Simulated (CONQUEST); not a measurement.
SiC (Moissanite):

```
CELL_PARAMETERS angstrom
3.07600 0.00000 0.00000
0.00000 5.04800 0.00000
0.00000 0.00000 5.32779
ATOMIC_POSITIONS crystal
Si 0.00000 0.50000 0.33333
Si 0.50000 0.50000 0.83333
Si 0.00000 0.00000 0.66667
Si 0.50000 0.00000 0.16667
C 0.00000 0.88500 0.33333
C 0.50000 0.88500 0.83333
C 0.00000 0.38500 0.66667
C 0.50000 0.38500 0.16667
```

```yaml
Program: CONQUEST 1.3
Task: single point
Functional: PBE
Potentials_or_basis: PseudoDojo NC PBE, DZP, grid cutoff 120 Ha
k_mesh: 9 × 5 × 5
Occupations: fermi-dirac, width 0.05 eV
Spin: no spin polarisation
```

On this cell: pressure 6.3 GPa; largest force 0.809 eV/Å; band gap on the k mesh 2.25 eV.

The same run follows on a disturbed copy (atoms moved at random, drawn with an rms of 0.05 Å):

```
Si C
1.0
     3.07600    0.00000    0.00000
     0.00000    5.04800    0.00000
     0.00000    0.00000    5.32779
Si C
4 4
Direct
  0.49312 0.50824 0.83088
  0.99312 0.50824 0.33088
  0.49343 0.00133 0.16720
  0.99343 0.00133 0.66720
  0.49583 0.88747 0.84341
  0.99583 0.88747 0.34341
  0.49802 0.38002 0.17107
  0.99802 0.38002 0.67107
```

Question: What changes?

Answer: The energy moves by +8.6 meV/atom; pressure 6.3 GPa; largest force 1.575 eV/Å; band gap on the k mesh 2.15 eV.

Forces on the atoms (eV/Å):
```
Si   0.315 -0.297  0.766
Si   0.315 -0.297  0.766
Si   0.154  0.988  1.142
Si   0.154  0.988  1.142
C   -0.134 -0.935 -1.261
C   -0.134 -0.935 -1.261
C   -0.322  0.242 -0.649
C   -0.322  0.242 -0.649
```

Stress tensor (GPa, compression positive):
```
5.59 0.55 0.31
0.55 4.94 2.19
0.31 2.19 8.25
```

Caveats: the box holds several primitive cells, so bands are folded and the points are those of the box's own zone; an odd mesh through Γ misses points on the zone boundary, where band edges often lie; the basis of atomic orbitals isn't converged, which shifts pressures, moduli and gaps.

Cost: of two timed runs behind this (PBE single point), the shorter needed 56 s of wall time and the longer 59 s, on one thread of AMD EPYC 9R45 (Zen 5). Launch command: `Conquest`. The hosts were shared with other jobs.
